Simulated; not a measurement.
SnS2 (Berndtite-2T) under changes of volume

One of the cells (22.432 Å³/atom); the others are scaled copies at fixed shape and fractional positions:

```
CELL_PARAMETERS angstrom
3.63900 0.00000 0.00000
-1.81950 3.15147 0.00000
0.00000 0.00000 5.86800
ATOMIC_POSITIONS crystal
Sn 0.00000 0.00000 0.00000
S 0.66667 0.33333 0.75000
S 0.33333 0.66667 0.25000
```

```yaml
Program: an electronic-structure code
Functional: PBE
Potentials_or_basis: built-in PAW earlier set
Cutoff: 770 eV
Density_cutoff: 3080 eV
k_mesh: 8 × 8 × 5
Occupations: fermi-dirac, width 0.05 eV
Spin: no spin polarisation
```

```tsv
volume (Å³/atom)	energy over the lowest point (meV/atom)	pressure (GPa)	gap on the mesh (eV)	largest force (eV/Å)
21.086	77.15	10.8	1.60	0.929
21.535	50.38	8.4	1.56	0.682
21.983	29.99	6.2	1.51	0.456
22.432	15.32	4.3	1.47	0.247
22.880	5.78	2.6	1.42	0.056
23.329	?	?	?	?
23.778	0.00	-0.4	1.34	0.283
```

Q: What does the run at 23.329 Å³/atom give?

A: Energy over the lowest point 0.83 meV/atom; pressure 1.0 GPa; gap on the mesh 1.38 eV; largest force 0.120 eV/Å.

Worked out: A Birch-Murnaghan fit of order 3 (a polynomial in V^(-2/3)) to the other rows has its minimum at 23.65 Å³/atom with B0 = V·E''(V) = 72 GPa and B' = 4.7 at fixed shape and positions, which overstates the stiffness. It gives 0.82 meV/atom at 23.329 Å³/atom, against the run's 0.83, and -dE/dV = 1.0 GPa, against 1.0. A straight line through the other rows of the gap, of slope -2.19 eV per unit of ln V, gives 1.38 eV, against the run's 1.38.

Energies are extrapolated to zero smearing.

Caveats: odd divisions of the mesh miss points on the zone boundary, where band edges often lie, so the gap on the mesh can be too wide; spin-orbit coupling is left out, which moves the levels of the heavy elements; this functional lacks dispersion, which binds the layers, so the pressure and a relaxed spacing across them are unreliable.

A mesh can miss the band edges.

Cost: 7 timed runs behind this (PBE single point; inputs of 3 atoms) took 3.9 to 5.4 s of wall time each (median 4.4 s), on 2 threads of Arm Neoverse V1. Launch command: `dft run input.yaml --threads 2 --pin off --max-ram 5120MiB --backend cpu --events-out ev --progress --plain --runs-dir out`. The hosts were shared with other jobs. The program was a development build.
